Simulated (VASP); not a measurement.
The system is Li16TeO7 (a cell with a defect).

```
CELL_PARAMETERS angstrom
0.00000 4.61000 4.61000
4.61000 0.00000 4.61000
4.61000 4.61000 0.00000
ATOMIC_POSITIONS crystal
Li 0.12500 0.12500 0.12500
Li 0.12500 0.12500 0.62500
Li 0.12500 0.62500 0.12500
Li 0.12500 0.62500 0.62500
Li 0.62500 0.12500 0.12500
Li 0.62500 0.12500 0.62500
Li 0.62500 0.62500 0.12500
Li 0.62500 0.62500 0.62500
Li 0.37500 0.37500 0.37500
Li 0.37500 0.37500 0.87500
Li 0.37500 0.87500 0.37500
Li 0.37500 0.87500 0.87500
Li 0.87500 0.37500 0.37500
Li 0.87500 0.37500 0.87500
Li 0.87500 0.87500 0.37500
Li 0.87500 0.87500 0.87500
Te 0.00000 0.00000 0.00000
O 0.00000 0.00000 0.50000
O 0.00000 0.50000 0.00000
O 0.00000 0.50000 0.50000
O 0.50000 0.00000 0.00000
O 0.50000 0.00000 0.50000
O 0.50000 0.50000 0.00000
O 0.50000 0.50000 0.50000
```

Base run:

* Program: VASP 6.6.1
* Functional: PBEsol
* Potentials or basis: VASP PAW PBE potentials, release 64 (Li_sv, Te, O)
* Cutoff: 520 eV
* k mesh: 4 × 4 × 4
* Occupations: fermi-dirac, width 0.01 eV
* Spin: no spin polarisation

Its results: band gap on the k mesh 3.17 eV, direct; largest force 5.705 eV/Å.

**Question.** The run is repeated on the same cell with these changes: functional from PBEsol to PBE. What comes out?

**Answer.** Band gap on the k mesh 3.29 eV, direct; largest force 5.789 eV/Å.

Caveats: spin-orbit coupling is left out, which moves the levels of the heavy elements; the PAW data sets were made with another functional, which shifts forces and pressure a little (some runs).

A k mesh can miss the band edges.

Not every run made on this cell is shown here.

Of two timed runs behind this (inputs of 24 atoms), the shorter took 2.6 min of wall time and the longer 3 min, on one MPI rank of Intel Xeon Platinum 8488C (Sapphire Rapids). Launch command: `mpirun -np 1 vasp_std > vasp.out`. The hosts were shared with other jobs, which can slow a run.
